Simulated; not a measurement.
Na₆S₂ClO₈F: gradients before and after relaxing the atoms

Start: an entry of the Crystallography Open Database (COD).

```cif
data_Na6S2ClO8F
_symmetry_space_group_name_H-M 'Fm-3m'
_symmetry_Int_Tables_number 225
_cell_length_a 10.0710
_cell_length_b 10.0710
_cell_length_c 10.0710
_cell_angle_alpha 90.000
_cell_angle_beta 90.000
_cell_angle_gamma 90.000
loop_
_atom_site_label
_atom_site_type_symbol
_atom_site_symmetry_multiplicity
_atom_site_Wyckoff_symbol
_atom_site_fract_x
_atom_site_fract_y
_atom_site_fract_z
Na Na 24 e 0.2232 0.5000 0.5000
S S 8 c 0.2500 0.2500 0.2500
Cl Cl 4 b 0.5000 0.5000 0.5000
O O 32 f 0.1655 0.1655 0.1655
F F 4 a 0.0000 0.0000 0.0000
```

One atom of each set is listed; the run and its k-mesh use a cell of 18 atoms with edges of 7.12, 7.12, 7.12 Å.

All values are calculated (DFT, PBE, plane waves and PAW, scalar-relativistic, 420 eV cutoff, Γ-centred 4×4×4 k-points, Fermi–Dirac smearing 0.02 eV), not measured.

The largest force at the start is 1.2 eV/Å. Relaxing the ions at fixed cell moves them by 0.021 Å at most (atom 11, O) and 0.014 Å rms. End positions:

Na (0.2235, 0.5000, 0.5000)
S (0.2500, 0.2500, 0.2500)
Cl (0.5000, 0.5000, 0.5000)
O (0.1643, 0.1643, 0.1643)
F (0.0000, 0.0000, 0.0000)

```tsv
site	moved (Å)	first shell before	first shell after	V_zz before (10²¹ V/m²)	η before
Na	0.003	1 F at 2.25 Å, 4 O at 2.43 Å, 1 Cl at 2.79 Å	1 F at 2.25 Å, 4 O at 2.41 Å, 1 Cl at 2.79 Å	-0.18	0.00
O	0.021	1 S at 1.47 Å	1 S at 1.50 Å	12.74	0.00
```

Question: What are V_zz and η after the relaxation?

Answer: 

```
site  V_zz after  η after  change of V_zz
  Na       -0.14     0.00           +0.04
   O       13.54     0.00           +0.80
```

The largest change of V_zz is on O, from 12.74 to 13.54. In per cent, |V_zz| changes by +6 on O (all sites that start above 0.5). Sites without a gradient aren't listed.

Of two timed runs behind this (inputs of 18 atoms), the shorter took 15 s of wall time and the longer 32 s, on one thread of Arm Neoverse V2. Launch command: `dft run input.yaml --threads 1 --pin off --max-ram 2560MiB --backend cpu --events-out ev --progress --plain --runs-dir out`. The hosts were shared, and the program was a development build.
